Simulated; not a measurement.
# SrO2 under pressure: fit and missing row

SrO2, I4/mmm, a = 3.563 Å, c = 6.818 Å. The structure is a Materials Project entry; whether it is the stable form wasn't checked. The program: PBE, PAW, 420 eV, Γ-centred 10×10×10 mesh on 3 atoms, Gaussian smearing 0.02 eV; no spin polarisation. Cell and atoms are relaxed at each pressure, and no other structure is tried, so the rows at high pressure may lie past a change of phase.

```
V (Å³/atom) P (GPa)
          ?    89.99
     10.483    50.00
     11.714    25.00
     12.750    12.01
     13.720     4.01
     14.228     1.00
     14.425     0.02
     14.658    -1.01
```

**Question.** Take V0 = 14.425 Å³/atom, count pressures from its P0 = 0.02 GPa, fit the third-order Birch–Murnaghan form to the other rows, and predict the missing volume.

**Answer.** With the Eulerian strain f = ½[(V0/V)^(2/3) − 1] and y = (P − P0)/[3f(1 + 2f)^(5/2)], the form is the line y = B0 + 1.5 B0 (B0′ − 4) f. Rows (f, y): 0.11857, 82.5; 0.07444, 79.1; 0.04288, 75.9; 0.01698, 72.1; 0.00460, 69.4; -0.00531, 66.4. Means f = 0.04203, y = 74.233; Σ(Δf)² = 0.01118, ΣΔfΔy = 1.397; the slope is their ratio. y = 68.98 + 125.0 f GPa, so B0 = 69.0 GPa and B0′ = 4 + 2 × (125.0)/(3 × 68.98) = 5.21. P = 89.99 GPa is met at f = 0.16449 (y = 89.54), so V = V0 (1 + 2f)^(−3/2) = 9.415 Å³/atom. The run gave 9.319 Å³/atom, so the fit is 0.096 Å³/atom too high, 1.8 % of the span of the series, against an rms of 0.017 Å³/atom on the fitted rows. The row lies outside the fitted range. A fourth-order term fitted to the same rows gives P = 85.74 GPa at this row's volume (the line 94.68, the run 89.99), no gain. With a term in f² added B0′ becomes 6.09, so this figure hangs on the form.

Run times: 16 of the runs behind this (inputs of 3 atoms) took 2.3 to 31 s of wall time each (median 8.4 s), on one thread (processor not recorded). For example: PBE cell relaxation, 31 s. The program was a development build.
